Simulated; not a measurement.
# Ta: properties at the relaxed cell

This session takes Ta and sets out to compute bands, density of states and charges and measure the bulk modulus from energies at several volumes.

Method: DFT PBE, scalar-relativistic, plane waves, PAW.

1 further run of the same task is left out (set aside as unsound or not needed).

**The experiment to reproduce.**

From “Refinement of the equation of state of tantalum”, 2004, arxiv:cond-mat/0403080, for a bulk crystal of Ta: bulk modulus 194 GPa.

The results are compared with them further down.

### 1 Starting point

Symmetry: Im-3m, No. 229, cubic system. Conventional cell: a = 3.319 Å, b = 3.319 Å, c = 3.319 Å, α = 90.00°, β = 90.00°, γ = 90.00°. Around Ta (site symmetry m-3m) lie 8 Ta at 2.87 Å.

Coordinates:

```
CELL_PARAMETERS angstrom
-1.65939 1.65939 1.65939
1.65939 -1.65939 1.65939
1.65939 1.65939 -1.65939
ATOMIC_POSITIONS crystal
Ta 0.00000 0.00000 0.00000
```

This cell was relaxed beforehand with the same method: volume 18.28 Å³/atom, gap on the mesh none (metal).

### 2 Electronic structure at the relaxed geometry

The input, input.yaml:

```yaml
crystal:
  lattice:
    - [-1.65939482, 1.65939482, 1.65939482]
    - [1.65939482, -1.65939482, 1.65939482]
    - [1.65939482, 1.65939482, -1.65939482]
  atoms:
    - { symbol: Ta, position: [0.0, 0.0, 0.0] }
basis:
  ecutwfc: 420
kpoints:
  mp_grid: { grid: [18, 18, 18] }
  band_path:
    path:
      - [[0.0, 0.0, 0.0], [0.5, -0.5, 0.5], [0.0, 0.0, 0.5], [0.0, 0.0, 0.0], [0.25, 0.25, 0.25], [0.5, -0.5, 0.5]]
      - [[0.25, 0.25, 0.25], [0.0, 0.0, 0.5]]
    npoints: 14
hamiltonian:
  xc: pbe
scf:
  occupations: { method: gaussian, width: 0.1 }
  n_extra_bands: 6
output:
  forces: true
  stress: true
  eigenvalues: true
  populations: true
  dos: { projected: true, de: 0.02, nscf_kmesh: { grid: [27, 27, 27] } }
  bader: true
```

Started as:

```
$ dft run input.yaml --threads 1 --pin off --max-ram 2560MiB --backend cpu --events-out ev --progress --plain --runs-dir out
```

What it wrote, shortened:

```text
Warning: RAYON_NUM_THREADS=1 ignored (pool sized by the plan → 1); use --threads N
scf.n_extra_bands = 6 over 7 filled bands (N_el = 13.0): the run solves 13 bands
[...]
Pseudopotentials: kind: paw
Pseudopotential: Ta, paw, valence charge 13, recommended cutoff 420 eV (normal), Ta.paw
Functional definition: PBE
[...]
Crystal: 1 atoms, lattice volume = 18.277 Å³
Basis set: ecut = 420 eV, 369 PW (Γ), exchange–correlation on 40×40×40 points (8 copies of the dense FFT grid, shifted against one another)
Bands: 13, of which v1, the nominal top of the filled ones, is band 7 counted from 1 (6 counted from 0)
Symmetry: 48 space group operations
Space group: Im-3m (ITA 229), of the structure as read, at distance tolerance 2.6e-5 Å
k-points: 195 of 5832
[...]
SCF iter   1: F=—  HF=-9932.254545 eV  |F-HF|=—  |Δ(HF+E_count)|=         —  Δρ=2.10e-3  dr2=2.24e-4  ethr=1.77e-3  ⟨swp⟩=5.2  Hψ=13707  notcnv=0  defer=20
[...]
SCF iter   6: F=-9932.254421 eV  HF=-9932.254421 eV  |F-HF|=1.07e-10  |Δ(HF+E_count)|=   9.55e-9  Δρ=1.37e-6  dr2=2.13e-10  ethr=1.81e-10  ⟨swp⟩=4.8  Hψ=9978  notcnv=0
[...]
NSCF: frozen V_eff on 86 k-points
NSCF: frozen V_eff on 560 k-points
SCF converged after 6 iterations
Free energy (F): -9932.254421 eV
[...]
E sigma→0 (E₀):  -9932.251379 eV
Entropy (-TS):   -0.006084 eV (-6.084 meV/atom)
Fermi energy:    18.343528 eV
[...]
--- Forces (eV/Å), atoms counted from 1 ---
  atom   1  Ta    -0.00000000     0.00000000     0.00000000
[...]
--- Stress (GPa, compression-positive) ---
        0.003344       0.000000       0.000000
       -0.000000       0.003344      -0.000000
       -0.000000       0.000000       0.003344
  P = ⅓ Tr σ = 0.0033 GPa (0.033 kbar)
--- Band table (eV; the first three rows and the last of 195) ---
  k-point 0: bands = ["-48.7773", "-14.7453", "-14.7453", "-14.7453", "10.4895", "19.0684", "19.0684", "19.0684", "22.2914", "22.2914", "32.8943", "32.8943", "32.8943"]
[...]
--- Löwdin populations: 1 site ---
  site symbol       q [e]
     0     Ta     12.9104
  spilling = 0.006889 (of n_electrons = 13.000000)
--- Bader charges: 1 site ---
  site symbol  charge [e]  shift [e]
     0     Ta      0.0000     0.0000
  estimated error of the sums over rays = 3.1e-7 e
```

Run time: 19 s. Hardware: 1 thread of Arm Neoverse V1, shared host; peak memory 0.33 GiB.

Site by site:

```csv
atom,Löwdin electrons,Bader charge (e),Bader volume (Å³)
Ta1,12.91,+0.00,18.3
```

From bands.tsv, the levels nearest the Fermi level at the path's corners, in eV from the Fermi level:

```tsv
point	band 5	band 6	band 7	band 8	band 9	band 10
Γ	-7.85	0.72	0.72	0.72	3.95	3.95
H	-3.73	-3.73	6.71	6.71	6.71	8.47
N	-4.32	-1.51	1.51	3.82	4.84	7.66
Γ	-7.85	0.72	0.72	0.72	3.95	3.95
P	-1.23	-1.23	-1.23	5.00	5.00	6.93
H	-3.73	-3.73	6.71	6.71	6.71	8.47
P	-1.23	-1.23	-1.23	5.00	5.00	6.93
N	-4.32	-1.51	1.51	3.82	4.84	7.66
```

Counts of states by energy window (eV from the Fermi level), total and by projection:

```csv
from,to,total,Ta 6s,Ta 5d
-7,-6,0.09,0.08,0.00
-6,-5,0.15,0.12,0.02
-5,-4,0.38,0.19,0.17
-4,-3,0.75,0.18,0.55
-3,-2,0.77,0.07,0.68
-2,-1,1.25,0.01,1.21
-1,0,1.57,0.10,1.38
0,1,0.78,0.05,0.65
1,2,0.35,0.01,0.31
2,3,0.75,0.02,0.71
3,4,1.09,0.02,1.04
4,5,1.78,0.08,1.67
5,6,0.79,0.13,0.58
```

A further 8 or so states lie below the table's range.

### 3 Volume × 0.97

The input, input.yaml:

```yaml
crystal:
  lattice:
    - [-1.6426321101, 1.6426321101, 1.6426321101]
    - [1.6426321101, -1.6426321101, 1.6426321101]
    - [1.6426321101, 1.6426321101, -1.6426321101]
  atoms:
    - { symbol: Ta, position: [0.0, 0.0, 0.0] }
basis:
  ecutwfc: 420
kpoints:
  mp_grid: { grid: [18, 18, 18] }
hamiltonian:
  xc: pbe
scf:
  occupations: { method: gaussian, width: 0.1 }
output:
  forces: true
  stress: true
  eigenvalues: true
  write_density: true
  write_potential: true
  elf: true
  volumetric_format: npy
```

Started as:

```
$ dft run input.yaml --threads 1 --pin off --max-ram 2560MiB --backend cpu --events-out ev --progress --plain --runs-dir out
```

What it wrote:

```text
Warning: RAYON_NUM_THREADS=1 ignored (pool sized by the plan → 1); use --threads N
Engine: dft, aarch64-unknown-linux-gnu
Pseudopotentials: kind: paw
Pseudopotential: Ta, paw, valence charge 13, recommended cutoff 420 eV (normal), Ta.paw
Functional definition: PBE
  parameter kappa = 0.804
  parameter beta = 0.06672455060314922
  exchange = pbe_x(kappa = kappa, mu = beta*pi^2/3)
  correlation = pbe_c(beta = beta)
Crystal: 1 atoms, lattice volume = 17.729 Å³
Basis set: ecut = 420 eV, 369 PW (Γ), exchange–correlation on 40×40×40 points (8 copies of the dense FFT grid, shifted against one another)
Bands: 11, of which v1, the nominal top of the filled ones, is band 7 counted from 1 (6 counted from 0)
Symmetry: 48 space group operations
Space group: Im-3m (ITA 229), of the structure as read, at distance tolerance 2.6e-5 Å
k-points: 195 of 5832
Non-local potential: Ta, projectors of the file, l = 0: 3, l = 1: 2, l = 2: 2, l = 3: 1
PAW form: soft (Blöchl's): semilocal exchange-correlation on the pseudo side does not see the compensation charge
PAW one-centre angular grid: Ta, 590 points (default); XC on 64 Gauss nodes
Initial density: superposition of atomic densities (neutral atoms: chi_scale 0, normalization atom), corrected by the library's trained network
Initial wavefunctions: pseudopotential atomic-orbital guess
Functional: x = pbe(κ = 0.804, μ = 0.2195149727645171), c = pbe(β = 0.06672455060314922)
SCF iter   1: F=—  HF=-9932.244067 eV  |F-HF|=—  |Δ(HF+E_count)|=         —  Δρ=2.17e-3  dr2=2.31e-4  ethr=1.77e-3  ⟨swp⟩=5.1  Hψ=12064  notcnv=0
preconditioner: auto → none  [metal: Δε(μ)=0.009 eV  Ē_g=8.445 eV  σ=0.100 eV  W_gap=0.05  n_scr=0 (ndim 8)  ℏωp=19.7 eV  f_vac=0.000  D(μ)=1.20/eV (n_scr^D=12)]
SCF iter   2: F=—  HF=-9932.243900 eV  |F-HF|=—  |Δ(HF+E_count)|=   1.67e-4  Δρ=9.92e-4  dr2=4.45e-5  ethr=1.78e-6  ⟨swp⟩=2.3  Hψ=4709  notcnv=0
SCF iter   3: F=—  HF=-9932.243968 eV  |F-HF|=—  |Δ(HF+E_count)|=   6.77e-5  Δρ=1.74e-4  dr2=1.27e-6  ethr=3.42e-7  ⟨swp⟩=2.1  Hψ=2535  notcnv=0
iter 4 did not close the SCF: its close was put off for the readings that it lacked (scf_convergence_deferred on its scf_iter line)
SCF iter   4: F=-9932.243969 eV  HF=-9932.243969 eV  |F-HF|=1.11e-8  |Δ(HF+E_count)|=   1.53e-6  Δρ=1.89e-5  dr2=2.33e-8  ethr=9.78e-9  ⟨swp⟩=2.1  Hψ=3273  notcnv=0
iter 5 did not close the SCF: its close was put off for the readings that it lacked (scf_convergence_deferred on its scf_iter line)
SCF iter   5: F=-9932.243969 eV  HF=-9932.243969 eV  |F-HF|=7.17e-10  |Δ(HF+E_count)|=   6.40e-9  Δρ=6.60e-6  dr2=1.83e-9  ethr=1.79e-10  ⟨swp⟩=2.1  Hψ=2611  notcnv=0
SCF iter   6: F=-9932.243969 eV  HF=-9932.243969 eV  |F-HF|=5.46e-12  |Δ(HF+E_count)|=  5.46e-10  Δρ=2.75e-7  dr2=4.77e-12  ethr=1.41e-11  ⟨swp⟩=5.6  Hψ=10036  notcnv=0
SCF 1 converged in 6 iterations: F = -9932.243969 eV  dr2 = 4.77e-12
SCF converged after 6 iterations
Free energy (F): -9932.243969 eV
Harris-Foulkes:  -9932.243969 eV  (|F-HF|=5.46e-12)
Internal energy: -9932.237973 eV  (E = F + TS)
E sigma→0 (E₀):  -9932.240971 eV
Entropy (-TS):   -0.005997 eV (-5.997 meV/atom)
Fermi energy:    18.991317 eV
--- Per-component energies (eV) ---
  E_band       = -98.736730
  E_kinetic    = 366.807910
  E_local      = -538.429860  (includes V_loc(G=0)·N_el)
  E_nonlocal   = 15.102029
  E_hartree    = 187.717177
  E_xc         = -218.758221
  E_vxc        = -204.448691  (∫ρ·V_xc dr)
  E_paw        = -8396.806803  (= ΣΔE_a)
  E_vpaw       = -113.202623  (= ΣTr[D̂ρ^β])
  E_aug_tail   = 0.000148  (compensation charges beyond the density's cutoff)
  E_ewald      = -1347.870352
  E_smearing   = -0.005997  (= −TS)
  E_closure    = 0.000000  (closes the sum)
  Σ components = -9932.243969   (vs F -9932.243969, Δ=0.00e0)
--- Forces (eV/Å), atoms counted from 1 ---
  atom   1  Ta    -0.00000000    -0.00000000     0.00000000
  max |Σ_I F_I| component: 9.45e-32 eV/Å
--- Stress (GPa, compression-positive) ---
        6.247543       0.000000       0.000000
       -0.000000       6.247543       0.000000
       -0.000000       0.000000       6.247543
  P = ⅓ Tr σ = 6.2475 GPa (62.475 kbar)
--- Band table (eV; the first three rows and the last of 195) ---
  k-point 0: bands = ["-48.0506", "-13.9789", "-13.9789", "-13.9789", "11.0196", "19.7144", "19.7144", "19.7144", "23.0449", "23.0449", "33.6625"]
  k-point 1: bands = ["-48.0469", "-14.0196", "-13.9914", "-13.9791", "11.1600", "19.6217", "19.6885", "19.8528", "22.8899", "23.0446", "33.7912"]
  k-point 2: bands = ["-48.0361", "-14.1356", "-14.0273", "-13.9798", "11.5666", "19.3665", "19.5786", "20.2635", "22.5676", "23.0518", "34.1194"]
  k-point 194: bands = ["-47.8339", "-14.8408", "-14.8408", "-14.8408", "15.0784", "15.0784", "25.9522", "25.9522", "25.9522", "27.7306", "27.7306"]
```

Wall time 3.1 s (1 thread of Arm Neoverse V1, shared host); peak memory 0.3 GiB.

The maps below are laid out on this run's own conventional cell (a, b, c = 3.285, 3.285, 3.285 Å).

Density in a lattice plane of the grid's cell (edges 3.29 and 3.29 Å, at 0.000 of the third edge), which holds Ta.

Values in e/Å³, 12 rows by 12 columns:
```
4.15 4.32 3.25 1.25 0.36 0.25 0.23 0.25 0.36 1.25 3.25 4.33
3.80 3.25 1.89 0.72 0.31 0.25 0.24 0.25 0.32 0.72 1.89 3.25
1.54 1.25 0.72 0.39 0.28 0.25 0.24 0.25 0.28 0.39 0.72 1.25
0.39 0.36 0.31 0.28 0.25 0.24 0.24 0.24 0.25 0.28 0.32 0.36
0.25 0.25 0.25 0.25 0.24 0.23 0.23 0.23 0.24 0.25 0.25 0.25
0.23 0.23 0.24 0.24 0.24 0.23 0.23 0.23 0.24 0.24 0.24 0.23
0.25 0.25 0.25 0.25 0.24 0.23 0.23 0.23 0.24 0.25 0.25 0.25
0.39 0.36 0.32 0.28 0.25 0.24 0.24 0.24 0.25 0.28 0.31 0.36
1.54 1.25 0.72 0.39 0.28 0.25 0.24 0.25 0.28 0.39 0.72 1.25
3.80 3.25 1.89 0.72 0.32 0.25 0.24 0.25 0.31 0.72 1.89 3.25
4.15 4.33 3.25 1.25 0.36 0.25 0.23 0.25 0.36 1.25 3.25 4.32
3.09 4.15 3.80 1.54 0.39 0.25 0.23 0.25 0.39 1.54 3.80 4.15
```
Columns run along the first of these edges and rows up along the second, over one cell in 12 and 12 even steps from the bottom left corner. Atoms in the plane (fractional): Ta at (0.00, 0.00).

ELF in the same plane.

Values, 12 rows by 12 columns:
```
0.30 0.53 0.72 0.43 0.15 0.30 0.44 0.30 0.15 0.43 0.72 0.53
0.70 0.72 0.62 0.30 0.21 0.40 0.51 0.40 0.21 0.30 0.63 0.72
0.48 0.43 0.30 0.23 0.34 0.49 0.55 0.49 0.34 0.23 0.30 0.43
0.14 0.15 0.21 0.34 0.47 0.51 0.51 0.51 0.47 0.34 0.21 0.15
0.25 0.30 0.40 0.49 0.51 0.47 0.44 0.47 0.51 0.49 0.40 0.30
0.40 0.44 0.51 0.55 0.51 0.44 0.40 0.44 0.51 0.55 0.51 0.44
0.25 0.30 0.40 0.49 0.51 0.47 0.44 0.47 0.51 0.49 0.40 0.30
0.14 0.15 0.21 0.34 0.47 0.51 0.51 0.51 0.47 0.34 0.21 0.15
0.48 0.43 0.30 0.23 0.34 0.49 0.55 0.49 0.34 0.23 0.30 0.43
0.70 0.72 0.63 0.30 0.21 0.40 0.51 0.40 0.21 0.30 0.62 0.72
0.30 0.53 0.72 0.43 0.15 0.30 0.44 0.30 0.15 0.43 0.72 0.53
0.00 0.30 0.70 0.48 0.14 0.25 0.40 0.25 0.14 0.48 0.70 0.30
```
Columns run along the first of these edges and rows up along the second, over one cell in 12 and 12 even steps from the bottom left corner. Atoms in the plane (fractional): Ta at (0.00, 0.00).

Both are smooth fields of the valence electrons: close to the nuclei they are not physical.

Maxima of ELF outside the ion cores: 0.55 between the atoms, 1.8 Å from Ta.

### 4 Volume × 1.03

The input, input.yaml:

```yaml
crystal:
  lattice:
    - [-1.6758255403, 1.6758255403, 1.6758255403]
    - [1.6758255403, -1.6758255403, 1.6758255403]
    - [1.6758255403, 1.6758255403, -1.6758255403]
  atoms:
    - { symbol: Ta, position: [0.0, 0.0, 0.0] }
basis:
  ecutwfc: 420
kpoints:
  mp_grid: { grid: [18, 18, 18] }
hamiltonian:
  xc: pbe
scf:
  occupations: { method: gaussian, width: 0.1 }
output:
  forces: true
  stress: true
  eigenvalues: true
```

Started as:

```
$ dft run input.yaml --threads 1 --pin off --max-ram 2560MiB --backend cpu --events-out ev --progress --plain --runs-dir out
```

What it wrote, shortened:

```text
Warning: RAYON_NUM_THREADS=1 ignored (pool sized by the plan → 1); use --threads N
[...]
Pseudopotentials: kind: paw
Pseudopotential: Ta, paw, valence charge 13, recommended cutoff 420 eV (normal), Ta.paw
Functional definition: PBE
[...]
Crystal: 1 atoms, lattice volume = 18.825 Å³
Basis set: ecut = 420 eV, 369 PW (Γ), exchange–correlation on 40×40×40 points (8 copies of the dense FFT grid, shifted against one another)
Bands: 11, of which v1, the nominal top of the filled ones, is band 7 counted from 1 (6 counted from 0)
Symmetry: 48 space group operations
Space group: Im-3m (ITA 229), of the structure as read, at distance tolerance 2.7e-5 Å
k-points: 195 of 5832
[...]
SCF iter   1: F=—  HF=-9932.244891 eV  |F-HF|=—  |Δ(HF+E_count)|=         —  Δρ=1.97e-3  dr2=1.95e-4  ethr=1.77e-3  ⟨swp⟩=5.1  Hψ=11962  notcnv=0
[...]
SCF iter   6: F=-9932.244912 eV  HF=-9932.244912 eV  |F-HF|=1.82e-12  |Δ(HF+E_count)|=   1.86e-8  Δρ=4.50e-7  dr2=1.75e-11  ethr=3.58e-10  ⟨swp⟩=3.6  Hψ=7501  notcnv=0
[...]
SCF converged after 6 iterations
Free energy (F): -9932.244912 eV
[...]
E sigma→0 (E₀):  -9932.241793 eV
Entropy (-TS):   -0.006239 eV (-6.239 meV/atom)
Fermi energy:    17.729910 eV
[...]
--- Forces (eV/Å), atoms counted from 1 ---
  atom   1  Ta    -0.00000000     0.00000000    -0.00000000
[...]
--- Stress (GPa, compression-positive) ---
       -5.432574      -0.000000      -0.000000
       -0.000000      -5.432574      -0.000000
        0.000000       0.000000      -5.432574
  P = ⅓ Tr σ = -5.4326 GPa (-54.326 kbar)
--- Band table (eV; the first three rows and the last of 195) ---
  k-point 0: bands = ["-49.4695", "-15.4717", "-15.4717", "-15.4717", "9.9937", "18.4555", "18.4555", "18.4555", "21.5762", "21.5762", "32.1650"]
[...]
```

Wall time 2.4 s (1 thread of Arm Neoverse V1, shared host); peak memory 0.3 GiB.

### 5 Volume × 0.94

The input, input.yaml:

```yaml
crystal:
  lattice:
    - [-1.6255201146, 1.6255201146, 1.6255201146]
    - [1.6255201146, -1.6255201146, 1.6255201146]
    - [1.6255201146, 1.6255201146, -1.6255201146]
  atoms:
    - { symbol: Ta, position: [0.0, 0.0, 0.0] }
basis:
  ecutwfc: 420
kpoints:
  mp_grid: { grid: [18, 18, 18] }
hamiltonian:
  xc: pbe
scf:
  occupations: { method: gaussian, width: 0.1 }
output:
  forces: true
  stress: true
  eigenvalues: true
```

Started as:

```
$ dft run input.yaml --threads 1 --pin off --max-ram 2560MiB --backend cpu --events-out ev --progress --plain --runs-dir out
```

What it wrote, shortened:

```text
Warning: RAYON_NUM_THREADS=1 ignored (pool sized by the plan → 1); use --threads N
[...]
Pseudopotentials: kind: paw
Pseudopotential: Ta, paw, valence charge 13, recommended cutoff 420 eV (normal), Ta.paw
Functional definition: PBE
[...]
Crystal: 1 atoms, lattice volume = 17.181 Å³
Basis set: ecut = 420 eV, 321 PW (Γ), exchange–correlation on 40×40×40 points (8 copies of the dense FFT grid, shifted against one another)
Bands: 11, of which v1, the nominal top of the filled ones, is band 7 counted from 1 (6 counted from 0)
Symmetry: 48 space group operations
Space group: Im-3m (ITA 229), of the structure as read, at distance tolerance 2.6e-5 Å
k-points: 195 of 5832
[...]
SCF iter   1: F=—  HF=-9932.210737 eV  |F-HF|=—  |Δ(HF+E_count)|=         —  Δρ=2.32e-3  dr2=3.16e-4  ethr=1.77e-3  ⟨swp⟩=5.2  Hψ=12068  notcnv=0
[...]
SCF iter   6: F=-9932.210551 eV  HF=-9932.210551 eV  |F-HF|=1.09e-11  |Δ(HF+E_count)|=  2.80e-10  Δρ=3.17e-7  dr2=1.06e-11  ethr=3.14e-12  ⟨swp⟩=1.9  Hψ=6920  notcnv=0
[...]
SCF converged after 6 iterations
Free energy (F): -9932.210551 eV
[...]
E sigma→0 (E₀):  -9932.207716 eV
Entropy (-TS):   -0.005671 eV (-5.671 meV/atom)
Fermi energy:    19.672164 eV
[...]
--- Forces (eV/Å), atoms counted from 1 ---
  atom   1  Ta     0.00000000     0.00000000     0.00000000
[...]
--- Stress (GPa, compression-positive) ---
       13.469387       0.000000       0.000000
        0.000000      13.469387       0.000000
       -0.000000       0.000000      13.469387
  P = ⅓ Tr σ = 13.4694 GPa (134.694 kbar)
--- Band table (eV; the first three rows and the last of 195) ---
  k-point 0: bands = ["-47.2884", "-13.1703", "-13.1703", "-13.1703", "11.5878", "20.3957", "20.3957", "20.3957", "23.8395", "23.8395", "34.4735"]
[...]
```

Run time: 2.3 s. Hardware: 1 thread of Arm Neoverse V1, shared host; peak memory 0.3 GiB.

### 6 Point at V/V0 = 1.06

The input, input.yaml:

```yaml
crystal:
  lattice:
    - [-1.691940236, 1.691940236, 1.691940236]
    - [1.691940236, -1.691940236, 1.691940236]
    - [1.691940236, 1.691940236, -1.691940236]
  atoms:
    - { symbol: Ta, position: [0.0, 0.0, 0.0] }
basis:
  ecutwfc: 420
kpoints:
  mp_grid: { grid: [18, 18, 18] }
hamiltonian:
  xc: pbe
scf:
  occupations: { method: gaussian, width: 0.1 }
output:
  forces: true
  stress: true
  eigenvalues: true
```

Started as:

```
$ dft run input.yaml --threads 1 --pin off --max-ram 2560MiB --backend cpu --events-out ev --progress --plain --runs-dir out
```

What it wrote, shortened:

```text
Warning: RAYON_NUM_THREADS=1 ignored (pool sized by the plan → 1); use --threads N
[...]
Pseudopotentials: kind: paw
Pseudopotential: Ta, paw, valence charge 13, recommended cutoff 420 eV (normal), Ta.paw
Functional definition: PBE
[...]
Crystal: 1 atoms, lattice volume = 19.374 Å³
Basis set: ecut = 420 eV, 369 PW (Γ), exchange–correlation on 40×40×40 points (8 copies of the dense FFT grid, shifted against one another)
Bands: 11, of which v1, the nominal top of the filled ones, is band 7 counted from 1 (6 counted from 0)
Symmetry: 48 space group operations
Space group: Im-3m (ITA 229), of the structure as read, at distance tolerance 2.7e-5 Å
k-points: 195 of 5832
[...]
SCF iter   1: F=—  HF=-9932.218032 eV  |F-HF|=—  |Δ(HF+E_count)|=         —  Δρ=1.92e-3  dr2=2.07e-4  ethr=1.77e-3  ⟨swp⟩=5.1  Hψ=11934  notcnv=0
[...]
SCF iter   6: F=-9932.218059 eV  HF=-9932.218059 eV  |F-HF|=5.91e-10  |Δ(HF+E_count)|=   3.97e-8  Δρ=4.27e-6  dr2=1.14e-9  ethr=7.51e-10  ⟨swp⟩=3.7  Hψ=8233  notcnv=0
[...]
SCF converged after 6 iterations
Free energy (F): -9932.218059 eV
[...]
E sigma→0 (E₀):  -9932.214758 eV
Entropy (-TS):   -0.006603 eV (-6.603 meV/atom)
Fermi energy:    17.149279 eV
[...]
--- Forces (eV/Å), atoms counted from 1 ---
  atom   1  Ta    -0.00000000     0.00000000     0.00000000
[...]
--- Stress (GPa, compression-positive) ---
      -10.149340       0.000000       0.000000
        0.000000     -10.149340      -0.000000
       -0.000000       0.000000     -10.149340
  P = ⅓ Tr σ = -10.1493 GPa (-101.493 kbar)
--- Band table (eV; the first three rows and the last of 195) ---
  k-point 0: bands = ["-50.1295", "-16.1612", "-16.1612", "-16.1612", "9.5291", "17.8732", "17.8732", "17.8732", "20.8964", "20.8964", "31.4715"]
[...]
```

It took 2.4 s on 1 thread of Arm Neoverse V1, shared host; peak memory 0.3 GiB.

### 7 Equation of state

```csv
volume (Å³/atom),energy above the lowest point (meV/atom),pressure (GPa),gap on the mesh (eV)
17.181,43.7,13.47,0.00
17.729,10.4,6.25,0.00
18.277,0.0,0.00,0.00
18.825,9.6,-5.43,0.00
19.374,36.6,-10.15,0.00
```

### 8 What came out

```
                     quantity                 value
                          gap          none (metal)
    states at the Fermi level  1.31 per eV per cell
                Bader charges            Ta +0.00 e
equilibrium volume of the fit         18.28 Å³/atom
                 bulk modulus               194 GPa
      its pressure derivative                   3.5
```

In words: It comes out metallic. Of the projected weight within 0.25 eV of the Fermi level, the largest part is Ta 5d (90 %). The fit puts the minimum at 18.28 Å³/atom with B = 194 GPa and B' = 3.5. Measured bulk modulus of Ta: 194 GPa (quoted in “Refinement of the equation of state of tantalum”, 2004, arxiv:cond-mat/0403080). This calculation gives 194 GPa (+0.1 %). The calculation is for zero temperature. Spin-orbit coupling is left out, which matters for the bands of Ta.
